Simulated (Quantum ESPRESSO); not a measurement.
# ZrPbO3 (Pm-3m) in Quantum ESPRESSO: further runs, part 2 of 2

Quantum ESPRESSO 7.5.

## 3. Band structure, PBEsol

File pw.in:

```
&CONTROL
  calculation = 'scf'
  prefix = 'pwscf'
  outdir = './tmp'
  pseudo_dir = './pseudo'
  tprnfor = .true.
  tstress = .true.
  disk_io = 'low'
/
&SYSTEM
  ibrav = 0
  nat = 5
  ntyp = 3
  ecutwfc = 45
  ecutrho = 360
  nbnd = 31
  occupations = 'smearing'
  smearing = 'fd'
  degauss = 0.00367493
/
&ELECTRONS
  conv_thr = 1d-09
  electron_maxstep = 120
  mixing_beta = 0.5
/
ATOMIC_SPECIES
Pb   207.2000 pb_pbesol_v1.uspp.F.UPF
Zr    91.2240 zr_pbesol_v1.uspp.F.UPF
O     15.9990 o_pbesol_v1.2.uspp.F.UPF
CELL_PARAMETERS angstrom
   4.2089330000    0.0000000000    0.0000000000
   0.0000000000    4.2089330000    0.0000000000
   0.0000000000    0.0000000000    4.2089330000
ATOMIC_POSITIONS crystal
Pb     0.5000000000    0.5000000000    0.5000000000
Zr     0.0000000000    0.0000000000    0.0000000000
O      0.0000000000    0.5000000000    0.0000000000
O      0.0000000000    0.0000000000    0.5000000000
O      0.5000000000    0.0000000000    0.0000000000
K_POINTS automatic
6 6 6 0 0 0
```

File bands_first_try.in:

```
&CONTROL
  calculation = 'bands'
  prefix = 'pwscf'
  outdir = './tmp'
  pseudo_dir = './pseudo'
  disk_io = 'low'
  verbosity = 'high'
/
&SYSTEM
  ibrav = 0
  nat = 5
  ntyp = 3
  ecutwfc = 45
  ecutrho = 360
  nbnd = 31
  occupations = 'smearing'
  smearing = 'fd'
  degauss = 0.00367493
/
&ELECTRONS
  conv_thr = 1d-08
  electron_maxstep = 120
  mixing_beta = 0.5
  diago_full_acc = .true.
  startingwfc = 'random'
/
ATOMIC_SPECIES
Pb   207.2000 pb_pbesol_v1.uspp.F.UPF
Zr    91.2240 zr_pbesol_v1.uspp.F.UPF
O     15.9990 o_pbesol_v1.2.uspp.F.UPF
CELL_PARAMETERS angstrom
   4.2089330000    0.0000000000    0.0000000000
   0.0000000000    4.2089330000    0.0000000000
   0.0000000000    0.0000000000    4.2089330000
ATOMIC_POSITIONS crystal
Pb     0.5000000000    0.5000000000    0.5000000000
Zr     0.0000000000    0.0000000000    0.0000000000
O      0.0000000000    0.5000000000    0.0000000000
O      0.0000000000    0.0000000000    0.5000000000
O      0.5000000000    0.0000000000    0.0000000000
K_POINTS crystal
60
 0.0000000000  0.0000000000  0.0000000000 1
 0.0000000000  0.0714285714  0.0000000000 1
 0.0000000000  0.1428571429  0.0000000000 1
 0.0000000000  0.2142857143  0.0000000000 1
 0.0000000000  0.2857142857  0.0000000000 1
 0.0000000000  0.3571428571  0.0000000000 1
 0.0000000000  0.4285714286  0.0000000000 1
 0.0000000000  0.5000000000  0.0000000000 1
 0.0714285714  0.5000000000  0.0000000000 1
 0.1428571429  0.5000000000  0.0000000000 1
 0.2142857143  0.5000000000  0.0000000000 1
 0.2857142857  0.5000000000  0.0000000000 1
 0.3571428571  0.5000000000  0.0000000000 1
 0.4285714286  0.5000000000  0.0000000000 1
 0.5000000000  0.5000000000  0.0000000000 1
 0.4545454545  0.4545454545  0.0000000000 1
 0.4090909091  0.4090909091  0.0000000000 1
 0.3636363636  0.3636363636  0.0000000000 1
 0.3181818182  0.3181818182  0.0000000000 1
 0.2727272727  0.2727272727  0.0000000000 1
 0.2272727273  0.2272727273  0.0000000000 1
 0.1818181818  0.1818181818  0.0000000000 1
 0.1363636364  0.1363636364  0.0000000000 1
 0.0909090909  0.0909090909  0.0000000000 1
 0.0454545455  0.0454545455  0.0000000000 1
 0.0000000000  0.0000000000  0.0000000000 1
 0.0357142857  0.0357142857  0.0357142857 1
 0.0714285714  0.0714285714  0.0714285714 1
 0.1071428571  0.1071428571  0.1071428571 1
 0.1428571429  0.1428571429  0.1428571429 1
 0.1785714286  0.1785714286  0.1785714286 1
 0.2142857143  0.2142857143  0.2142857143 1
 0.2500000000  0.2500000000  0.2500000000 1
 0.2857142857  0.2857142857  0.2857142857 1
 0.3214285714  0.3214285714  0.3214285714 1
 0.3571428571  0.3571428571  0.3571428571 1
 0.3928571429  0.3928571429  0.3928571429 1
 0.4285714286  0.4285714286  0.4285714286 1
 0.4642857143  0.4642857143  0.4642857143 1
 0.5000000000  0.5000000000  0.5000000000 1
 0.4545454545  0.5000000000  0.4545454545 1
 0.4090909091  0.5000000000  0.4090909091 1
 0.3636363636  0.5000000000  0.3636363636 1
 0.3181818182  0.5000000000  0.3181818182 1
 0.2727272727  0.5000000000  0.2727272727 1
 0.2272727273  0.5000000000  0.2272727273 1
 0.1818181818  0.5000000000  0.1818181818 1
 0.1363636364  0.5000000000  0.1363636364 1
 0.0909090909  0.5000000000  0.0909090909 1
 0.0454545455  0.5000000000  0.0454545455 1
 0.0000000000  0.5000000000  0.0000000000 1
 0.5000000000  0.5000000000  0.0000000000 1
 0.5000000000  0.5000000000  0.0625000000 1
 0.5000000000  0.5000000000  0.1250000000 1
 0.5000000000  0.5000000000  0.1875000000 1
 0.5000000000  0.5000000000  0.2500000000 1
 0.5000000000  0.5000000000  0.3125000000 1
 0.5000000000  0.5000000000  0.3750000000 1
 0.5000000000  0.5000000000  0.4375000000 1
 0.5000000000  0.5000000000  0.5000000000 1
```

File bands.in:

```
&CONTROL
  calculation = 'bands'
  prefix = 'pwscf'
  outdir = './tmp'
  pseudo_dir = './pseudo'
  disk_io = 'low'
  verbosity = 'high'
/
&SYSTEM
  ibrav = 0
  nat = 5
  ntyp = 3
  ecutwfc = 45
  ecutrho = 360
  nbnd = 31
  occupations = 'smearing'
  smearing = 'fd'
  degauss = 0.00367493
/
&ELECTRONS
  conv_thr = 1d-08
  electron_maxstep = 120
  mixing_beta = 0.5
  diago_full_acc = .true.
/
ATOMIC_SPECIES
Pb   207.2000 pb_pbesol_v1.uspp.F.UPF
Zr    91.2240 zr_pbesol_v1.uspp.F.UPF
O     15.9990 o_pbesol_v1.2.uspp.F.UPF
CELL_PARAMETERS angstrom
   4.2089330000    0.0000000000    0.0000000000
   0.0000000000    4.2089330000    0.0000000000
   0.0000000000    0.0000000000    4.2089330000
ATOMIC_POSITIONS crystal
Pb     0.5000000000    0.5000000000    0.5000000000
Zr     0.0000000000    0.0000000000    0.0000000000
O      0.0000000000    0.5000000000    0.0000000000
O      0.0000000000    0.0000000000    0.5000000000
O      0.5000000000    0.0000000000    0.0000000000
K_POINTS crystal
60
 0.0000000000  0.0000000000  0.0000000000 1
 0.0000000000  0.0714285714  0.0000000000 1
 0.0000000000  0.1428571429  0.0000000000 1
 0.0000000000  0.2142857143  0.0000000000 1
 0.0000000000  0.2857142857  0.0000000000 1
 0.0000000000  0.3571428571  0.0000000000 1
 0.0000000000  0.4285714286  0.0000000000 1
 0.0000000000  0.5000000000  0.0000000000 1
 0.0714285714  0.5000000000  0.0000000000 1
 0.1428571429  0.5000000000  0.0000000000 1
 0.2142857143  0.5000000000  0.0000000000 1
 0.2857142857  0.5000000000  0.0000000000 1
 0.3571428571  0.5000000000  0.0000000000 1
 0.4285714286  0.5000000000  0.0000000000 1
 0.5000000000  0.5000000000  0.0000000000 1
 0.4545454545  0.4545454545  0.0000000000 1
 0.4090909091  0.4090909091  0.0000000000 1
 0.3636363636  0.3636363636  0.0000000000 1
 0.3181818182  0.3181818182  0.0000000000 1
 0.2727272727  0.2727272727  0.0000000000 1
 0.2272727273  0.2272727273  0.0000000000 1
 0.1818181818  0.1818181818  0.0000000000 1
 0.1363636364  0.1363636364  0.0000000000 1
 0.0909090909  0.0909090909  0.0000000000 1
 0.0454545455  0.0454545455  0.0000000000 1
 0.0000000000  0.0000000000  0.0000000000 1
 0.0357142857  0.0357142857  0.0357142857 1
 0.0714285714  0.0714285714  0.0714285714 1
 0.1071428571  0.1071428571  0.1071428571 1
 0.1428571429  0.1428571429  0.1428571429 1
 0.1785714286  0.1785714286  0.1785714286 1
 0.2142857143  0.2142857143  0.2142857143 1
 0.2500000000  0.2500000000  0.2500000000 1
 0.2857142857  0.2857142857  0.2857142857 1
 0.3214285714  0.3214285714  0.3214285714 1
 0.3571428571  0.3571428571  0.3571428571 1
 0.3928571429  0.3928571429  0.3928571429 1
 0.4285714286  0.4285714286  0.4285714286 1
 0.4642857143  0.4642857143  0.4642857143 1
 0.5000000000  0.5000000000  0.5000000000 1
 0.4545454545  0.5000000000  0.4545454545 1
 0.4090909091  0.5000000000  0.4090909091 1
 0.3636363636  0.5000000000  0.3636363636 1
 0.3181818182  0.5000000000  0.3181818182 1
 0.2727272727  0.5000000000  0.2727272727 1
 0.2272727273  0.5000000000  0.2272727273 1
 0.1818181818  0.5000000000  0.1818181818 1
 0.1363636364  0.5000000000  0.1363636364 1
 0.0909090909  0.5000000000  0.0909090909 1
 0.0454545455  0.5000000000  0.0454545455 1
 0.0000000000  0.5000000000  0.0000000000 1
 0.5000000000  0.5000000000  0.0000000000 1
 0.5000000000  0.5000000000  0.0625000000 1
 0.5000000000  0.5000000000  0.1250000000 1
 0.5000000000  0.5000000000  0.1875000000 1
 0.5000000000  0.5000000000  0.2500000000 1
 0.5000000000  0.5000000000  0.3125000000 1
 0.5000000000  0.5000000000  0.3750000000 1
 0.5000000000  0.5000000000  0.4375000000 1
 0.5000000000  0.5000000000  0.5000000000 1
```

Potentials or basis: GBRV 1.5 PBEsol.

Run with:

```console
OMP_NUM_THREADS=1 mpirun -n 2 pw.x -nk 2 -in pw.in > pw.out
OMP_NUM_THREADS=1 mpirun -n 2 pw.x -nk 2 -in bands_first_try.in > bands_first_try.out
OMP_NUM_THREADS=1 mpirun -n 2 pw.x -nk 2 -in bands.in > bands.out
```

pw.out:

```text
This program is part of the open-source Quantum ESPRESSO suite
     for quantum simulation of materials; please cite
         "P. Giannozzi et al., J. Phys.:Condens. Matter 21 395502 (2009);
         "P. Giannozzi et al., J. Phys.:Condens. Matter 29 465901 (2017);
         "P. Giannozzi et al., J. Chem. Phys. 152 154105 (2020);
     in publications or presentations arising from this work. More details at

     Message from routine setup:
     using ibrav=0 with symmetry is DISCOURAGED, use correct ibrav instead

     K-points division:     npool     =       2
     Subspace diagonalization in iterative solution of the eigenvalue problem:
     a serial algorithm will be used

     G-vector sticks info
     --------------------
     sticks:   dense  smooth     PW     G-vecs:    dense   smooth      PW
     Sum        1793     889    277                57777    20377    3407

     Using Slab Decomposition

     bravais-lattice index     =            0
     lattice parameter (alat)  =       7.9537  a.u.
     unit-cell volume          =     503.1676 (a.u.)^3
     number of atoms/cell      =            5
     number of atomic types    =            3
     number of electrons       =        44.00
     number of Kohn-Sham states=           31
     kinetic-energy cutoff     =      45.0000  Ry
     charge density cutoff     =     360.0000  Ry
     scf convergence threshold =      1.0E-09
     mixing beta               =       0.5000
     number of iterations used =            8  plain     mixing
     Exchange-correlation= SLA  PW   PSX  PSC
                           (   1   4  10   8   0   0   0)

     celldm(1)=   7.953731  celldm(2)=   0.000000  celldm(3)=   0.000000
     celldm(4)=   0.000000  celldm(5)=   0.000000  celldm(6)=   0.000000

     crystal axes: (cart. coord. in units of alat)
               a(1) = (   1.000000   0.000000   0.000000 )
               a(2) = (   0.000000   1.000000   0.000000 )
               a(3) = (   0.000000   0.000000   1.000000 )

     reciprocal axes: (cart. coord. in units 2 pi/alat)
               b(1) = (  1.000000  0.000000  0.000000 )
               b(2) = (  0.000000  1.000000  0.000000 )
[... 57 lines left out ...]
         5        O      tau(   5) = (   0.5000000   0.0000000   0.0000000  )

     number of k points=    20  Fermi-Dirac smearing, width (Ry)=  0.0037
                       cart. coord. in units 2pi/alat
        k(    1) = (   0.0000000   0.0000000   0.0000000), wk =   0.0092593
        k(    2) = (   0.0000000   0.0000000   0.1666667), wk =   0.0555556
        k(    3) = (   0.0000000   0.0000000   0.3333333), wk =   0.0555556
        k(    4) = (   0.0000000   0.0000000  -0.5000000), wk =   0.0277778
        k(    5) = (   0.0000000   0.1666667   0.1666667), wk =   0.1111111
        k(    6) = (   0.0000000   0.1666667   0.3333333), wk =   0.2222222
[... 12 lines left out ...]
        k(   19) = (   0.3333333  -0.5000000  -0.5000000), wk =   0.0555556
        k(   20) = (  -0.5000000  -0.5000000  -0.5000000), wk =   0.0092593

     Dense  grid:    57777 G-vectors     FFT dimensions: (  50,  50,  50)

     Smooth grid:    20377 G-vectors     FFT dimensions: (  36,  36,  36)

     Check: negative core charge=   -0.000003

     Initial potential from superposition of free atoms

     starting charge      43.9959, renormalised to      44.0000

     negative rho (up, down):  7.861E-02 0.000E+00
     Starting wfcs are   34 randomized atomic wfcs

     Self-consistent Calculation

     iteration #  1     ecut=    45.00 Ry     beta= 0.50
     Davidson diagonalization with overlap
     ethr =  1.00E-02,  avg # of iterations =  3.6

     negative rho (up, down):  7.922E-02 0.000E+00
[... 79 lines left out ...]
     iteration # 10     ecut=    45.00 Ry     beta= 0.50
     Davidson diagonalization with overlap
     ethr =  4.11E-10,  avg # of iterations =  3.0

     negative rho (up, down):  8.200E-02 0.000E+00

     End of self-consistent calculation

          k = 0.0000 0.0000 0.0000 (  2553 PWs)   bands (ev):

   -37.9295 -16.1040 -16.1040 -16.1040  -7.4356  -7.0960  -7.0960  -6.6612
    -6.6612  -6.6612  -6.4418  -6.4418   2.7672   6.6369   6.6369   6.6369
     8.1557   8.1557   8.1557   8.6517   8.6517   8.6517  12.6695  12.6695
    12.6695  15.2319  15.2319  15.2319  16.2806  16.2806  18.1238
[... 122 lines left out ...]
   -37.9222 -16.3218 -16.3218 -16.2653  -6.9133  -6.8130  -6.8130  -6.6483
    -6.6371  -5.9575  -5.7990  -5.7990   2.5586   5.0273   5.0273   5.3460
     5.4793   5.5248   6.0788   8.8864   8.8864   9.1011  13.9965  13.9965
    14.2710  15.6422  15.6422  15.9748  18.1415  19.2232  20.2718

          k =-0.5000-0.5000-0.5000 (  2512 PWs)   bands (ev):

   -37.9216 -16.3202 -16.3202 -16.3202  -6.8483  -6.8483  -6.8483  -6.6365
    -6.6365  -5.7476  -5.7476  -5.7476   3.0346   4.7458   4.7458   4.7458
     5.3496   5.3496   5.5858   9.0959   9.0959   9.0959  14.4981  14.4981
    14.4981  15.9865  15.9865  15.9865  19.2571  19.2573  19.2573

     the Fermi energy is    10.3004 ev

!    total energy              =    -360.16935879 Ry
     estimated scf accuracy    <          1.6E-10 Ry
     smearing contrib. (-TS)   =      -0.00000000 Ry
     internal energy E=F+TS    =    -360.16935879 Ry

     The total energy is F=E-TS. E is the sum of the following terms:
     one-electron contribution =     -69.43768330 Ry
     hartree contribution      =      63.15115580 Ry
     xc contribution           =    -102.25021963 Ry
     ewald contribution        =    -251.63261167 Ry

     convergence has been achieved in  10 iterations

     negative rho (up, down):  8.200E-02 0.000E+00

     Forces acting on atoms (cartesian axes, Ry/au):

     atom    1 type  1   force =     0.00000000    0.00000000    0.00000000
     atom    2 type  2   force =     0.00000000    0.00000000    0.00000000
     atom    3 type  3   force =     0.00000000    0.00000000    0.00000000
     atom    4 type  3   force =     0.00000000    0.00000000    0.00000000
     atom    5 type  3   force =     0.00000000    0.00000000    0.00000000

     Total force =     0.000000     Total SCF correction =     0.000000

     Computing stress (Cartesian axis) and pressure

     negative rho (up, down):  8.200E-02 0.000E+00
          total   stress  (Ry/bohr**3)                   (kbar)     P=      -75.16
  -0.00051093   0.00000000   0.00000000          -75.16        0.00        0.00
   0.00000000  -0.00051093   0.00000000            0.00      -75.16        0.00
   0.00000000   0.00000000  -0.00051093            0.00        0.00      -75.16

=------------------------------------------------------------------------------=
   JOB DONE.
=------------------------------------------------------------------------------=
```

Results:

| Quantity | Value |
| --- | --- |
| Free energy | -4900.3538 eV |
| Pressure | -7.5 GPa |
| Band gap on the k mesh | 2.20 eV, indirect (least direct gap 2.35 eV) |
| Band gap along the path | 2.20 eV, indirect (least direct gap 2.35 eV) |

Levels at the corners of the path, in eV from the valence-band top:
```tsv
point	band 18	band 19	band 20	band 21	band 22	band 23	band 24	band 25	band 26	band 27
Γ	-0.96	-0.96	-0.46	-0.46	-0.46	3.55	3.55	3.55	6.12	6.12
X	-1.55	-1.20	-0.49	-0.49	-0.15	2.20	3.60	4.85	4.85	6.30
M	-1.99	-1.99	-1.68	-0.88	0.00	4.12	4.21	4.21	5.63	5.63
Γ	-0.96	-0.96	-0.46	-0.46	-0.46	3.55	3.55	3.55	6.12	6.12
R	-3.77	-3.53	-0.02	-0.02	-0.02	5.38	5.38	5.38	6.87	6.87
X	-1.55	-1.20	-0.49	-0.49	-0.15	2.20	3.60	4.85	4.85	6.30
M	-1.99	-1.99	-1.68	-0.88	0.00	4.12	4.21	4.21	5.63	5.63
R	-3.77	-3.53	-0.02	-0.02	-0.02	5.38	5.38	5.38	6.87	6.87
```

Caveat: some levels on the path didn't converge; spin-orbit coupling is left out, which as a rule narrows the gap of such compounds by several tenths of an eV. Expect the measured gap to be larger: semilocal functionals such as PBEsol lack the derivative discontinuity.

## 4. Band structure, r2SCAN

pw.in: that of step 3 with these lines changed.

```diff
@@ -13,5 +13,5 @@
   ntyp = 3
-  ecutwfc = 45
-  ecutrho = 360
+  ecutwfc = 88
   nbnd = 31
+  input_dft = 'r2scan'
   occupations = 'smearing'
@@ -19,5 +19,6 @@
   degauss = 0.00367493
+  nosym = .true.
 /
 &ELECTRONS
-  conv_thr = 1d-09
+  conv_thr = 1d-08
   electron_maxstep = 120
@@ -26,5 +27,5 @@
 ATOMIC_SPECIES
-Pb   207.2000 pb_pbesol_v1.uspp.F.UPF
-Zr    91.2240 zr_pbesol_v1.uspp.F.UPF
-O     15.9990 o_pbesol_v1.2.uspp.F.UPF
+Pb   207.2000 Pb_ONCV_PBE-1.2.upf
+Zr    91.2240 Zr_ONCV_PBE-1.2.upf
+O     15.9990 O_ONCV_PBE-1.2.upf
 CELL_PARAMETERS angstrom
@@ -40,2 +41,2 @@
 K_POINTS automatic
-6 6 6 0 0 0
+4 4 4 0 0 0
```

bands.in: that of step 3 with these lines changed.

```diff
@@ -12,5 +12,5 @@
   ntyp = 3
-  ecutwfc = 45
-  ecutrho = 360
+  ecutwfc = 88
   nbnd = 31
+  input_dft = 'r2scan'
   occupations = 'smearing'
@@ -18,2 +18,3 @@
   degauss = 0.00367493
+  nosym = .true.
 /
@@ -24,7 +25,8 @@
   diago_full_acc = .true.
+  startingwfc = 'random'
 /
 ATOMIC_SPECIES
-Pb   207.2000 pb_pbesol_v1.uspp.F.UPF
-Zr    91.2240 zr_pbesol_v1.uspp.F.UPF
-O     15.9990 o_pbesol_v1.2.uspp.F.UPF
+Pb   207.2000 Pb_ONCV_PBE-1.2.upf
+Zr    91.2240 Zr_ONCV_PBE-1.2.upf
+O     15.9990 O_ONCV_PBE-1.2.upf
 CELL_PARAMETERS angstrom
```

Potentials or basis: SG15 PBE 1.2.

Run with:

```console
OMP_NUM_THREADS=1 mpirun -n 2 pw.x -nk 2 -in pw.in > pw.out
OMP_NUM_THREADS=1 mpirun -n 2 pw.x -nk 2 -in bands.in > bands.out
```

The run converged. Its results:

* Free energy: -4129.4063 eV
* Pressure: -6.6 GPa
* Band gap on the k mesh: 2.51 eV, indirect (least direct gap 2.80 eV)
* Band gap along the path: 2.51 eV, indirect (least direct gap 2.80 eV)

Levels at the corners of the path, in eV from the valence-band top:
```
point  band 20  band 21  band 22  band 23  band 24  band 25
    Γ    -0.51    -0.51    -0.51     4.18     4.18     4.18
    X    -0.52    -0.52    -0.29     2.51     4.22     5.20
    M    -1.86    -0.94     0.00     4.39     4.50     4.50
    Γ    -0.51    -0.51    -0.51     4.18     4.18     4.18
    R    -0.02    -0.02    -0.02     5.66     5.66     5.66
    X    -0.52    -0.52    -0.29     2.51     4.22     5.20
    M    -1.86    -0.94     0.00     4.39     4.50     4.50
    R    -0.02    -0.02    -0.02     5.66     5.66     5.66
```

Caveat: the potentials were made for another functional, which shifts forces and pressure; spin-orbit coupling is left out, which as a rule narrows the gap of such compounds by several tenths of an eV.

## 5. Overview

```csv
level,potentials or basis,k mesh,cutoff (eV),form of the LDA correlation,SCF threshold,symmetry,gap on the mesh (eV),pressure (GPa)
LDA,GBRV 1.5 LDA,6 × 6 × 6,612,PZ81,1e-09 Ry,-,2.17,-11.2
PBEsol,GBRV 1.5 PBEsol,6 × 6 × 6,612,-,1e-09 Ry,-,2.20,-7.5
r2SCAN,SG15 PBE 1.2,4 × 4 × 4,1197,-,1e-08 Ry,off,2.51,-6.6
```

Alike in all rows: task band structure; no spin polarisation; cell as given; smearing fermi-dirac 0.05 eV.

Caveats: spin-orbit coupling is left out, which as a rule narrows the gap of such compounds by several tenths of an eV; some levels on the path didn't converge (some runs); the potentials were made for another functional, which shifts forces and pressure (some runs).

Absolute energies hang on the potentials; compare differences alone.
